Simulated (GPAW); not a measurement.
The system is Bi.

```
Bi
1.0
    -1.98143    1.98143    1.98143
     1.98143   -1.98143    1.98143
     1.98143    1.98143   -1.98143
Bi
1
Direct
  0.00000 0.00000 0.00000
```

This isn't the form of Bi at room conditions, which is rhombohedral.

```yaml
Program: GPAW 26.7.0
Task: relaxation of cell and atoms
Functional: LDA
Potentials_or_basis: the program's PAW data sets (release 1.2.1) made for this functional
Cutoff: 600 eV
Basis: pw
k_mesh: 9 × 9 × 9
Occupations: fermi-dirac, width 0.05 eV
Spin: no spin polarisation
```

At the start: pressure -3.4 GPa; volume 31.12 Å³/atom.

How do energy, volume and symmetry change on relaxing?

Over 4 steps the energy falls by 19.9 meV/atom and the volume is 29.27 Å³/atom (-5.9 %); space group Im-3m (No. 229, to 0.05 Å).

The path:
| step | energy change (eV) | largest force (eV/Å) | pressure (GPa) | volume (Å³) |
| --- | --- | --- | --- | --- |
| 1 | 0.0000 | 0.0000 | -3.42 | 31.12 |
| 2 | -0.0144 | 0.0000 | -1.93 | 30.24 |
| 3 | -0.0198 | 0.0000 | 0.11 | 29.21 |
| 4 | -0.0199 | 0.0000 | 0.00 | 29.27 |

Final structure:
```xyz
1
Lattice="-1.9413 1.9413 1.9413 1.9413 -1.9413 1.9413 1.9413 1.9413 -1.9413" Properties=species:S:1:pos:R:3 pbc="T T T"
Bi    0.0000    0.0000    0.0000
```

Caveat: the real-space grid changes only in steps as the cell moves.

Cost: the LDA cell relaxation behind this took 27 s (wall time) on one thread of Arm Neoverse V1. The host was shared, so the time is rough.
